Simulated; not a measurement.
**SrMg: moving Sr off its site**

SrMg, P-6m2, a = 4.052 Å, c = 5.589 Å (as given, not relaxed at this level: -1.5 GPa). The structure is a Materials Project entry; whether it is the stable form wasn't checked. The program: LDA, PAW, 420 eV, Γ-centred 15×15×10 mesh on 2 atoms, Gaussian smearing 0.15 eV; no spin polarisation.

```
CELL_PARAMETERS angstrom
4.05167 0.00000 0.00000
-2.02584 3.50885 0.00000
0.00000 0.00000 5.58938
ATOMIC_POSITIONS crystal
Sr 0.00000 0.00000 0.00000
Mg 0.66667 0.33333 0.50000
```

Atom 1 (Sr) moves by x along the unit vector (-0.500, -0.866, 0.000), with its periodic images; all else is held. y is the free energy of the cell over the start, F the force along the path summed over the moved atoms. Symmetry makes y even in x.

```tsv
x (Å)	y (meV)	F (eV/Å)
-0.1000	3.93	0.08
-0.0500	0.98	0.04
0.0000	0.00	0.00
0.0250	0.25	-0.02
0.0750	?	?
0.0875	3.01	-0.07
```

Fit y = c2 x² + c4 x⁴ to the energies of the other rows, give the force constant, and predict energy and force of the missing row.

Least squares on the rows shown. y = 392.9 x² + 14.44 x⁴. The force constant is 2 c2 = 0.786 eV/Å² (for all images moving together, not for a lone atom). The force −dy/dx at the missing row is -0.06 eV/Å (computed -0.06). At x = 0.0750 the fit asked for gives 2.21 meV. The run gave 2.21 meV, the same to the digits shown.

Time and hardware: 6 of the runs behind this (LDA single point; inputs of 2 atoms) needed 3.7 to 17 s of wall time each (median 15 s), on one thread (processor not recorded). The program was a development build.
